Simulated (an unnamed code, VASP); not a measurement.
## One calculation of FeNi, two programs

Contents of INCAR:

```
ALGO = Normal
EDIFF = 1E-6
EDIFFG = -0.04
ENCUT = 600
GGA = PE
IBRION = 2
ISIF = 3
ISMEAR = 0
ISPIN = 2
LASPH = T
LCHARG = F
LMAXMIX = 4
LORBIT = 11
LREAL = F
LWAVE = F
MAGMOM = 2.93 0.8
NELM = 150
NSW = 60
PREC = Accurate
SIGMA = 0.1
```

The input KPOINTS:

```
k-points
0
Gamma
  6 6 6
```

Contents of POSCAR:

```
FeNi
1.0
    2.5121800000      0.0000000000      0.0000000000
    0.0000000000      2.5121800000      0.0000000000
    0.0000000000      0.0000000000      3.5307590000
Fe Ni
1 1
Direct
    0.0000000000      0.0000000000      0.0000000000
    0.5000000000      0.5000000000      0.5000000000
```

Input for the unnamed code:

```yaml
crystal:
  lattice:
    - [2.51217961, 0.0, 0.0]
    - [0.0, 2.51217961, 0.0]
    - [0.0, 0.0, 3.53075862]
  atoms:
    - { symbol: Fe, position: [0.0, 0.0, 0.0], spin: 2.93 }
    - { symbol: Ni, position: [0.5, 0.5, 0.5], spin: 0.8 }
basis:
  ecutwfc: 420
kpoints:
  mp_grid: { grid: [6, 6, 6] }
hamiltonian:
  xc: pbe
scf:
  occupations: { method: gaussian, width: 0.1 }
output:
  forces: true
  stress: true
  eigenvalues: true
  populations: true
magnetization:
  spin_polarized: true
relax:
  adjacent_minimum: "off"
  f_tol: 0.04
  max_steps: 40
  cell: { stress_tol: 0.4 }
```

The cell is a database's computed one.

Alike in both runs: task relaxation of cell and atoms; functional PBE; k mesh 6 × 6 × 6; occupations gaussian, width 0.1 eV; collinear spin.

|  | VASP | unnamed code |
| --- | --- | --- |
| version | VASP 6.6.1 | unnamed code |
| potentials or method | VASP PAW PBE potentials, release 64 (Fe, Ni) | scalar-relativistic, plane waves, PAW |
| plane-wave cutoff (eV) | 600 | 420 |
| valence electrons in the cell | 18 | 34 |

The unnamed code gave:

```
gap on the k mesh at the Fermi level, each at its own relaxed structure (eV) : none
net moment per atom (μB)                                                     : 1.67
size of the moment on the site where the two differ most (μB)                : 0.72
relaxed volume (Å³/atom)                                                     : 11.35
relaxed cell length with the largest relative difference (Å)                 : 3.588
energy change over the relaxation (meV/atom)                                 : -3
```

Problem. Which values does VASP return?

Solution. gap on the k mesh at the Fermi level, each at its own relaxed structure (eV): none; net moment per atom (μB): 1.67; size of the moment on the site where the two differ most (μB): 0.66; relaxed volume (Å³/atom): 11.35; relaxed cell length with the largest relative difference (Å): 3.578; energy change over the relaxation (meV/atom): -3.

Site moments also hang on the region over which each program counts them. A gap of «none» marks a metal or a gap that the smearing closes. The two sets of potentials don't hold the same shells in valence.

Caveats: the k mesh is coarse (spacing up to 0.42 Å⁻¹), so the values aren't converged.
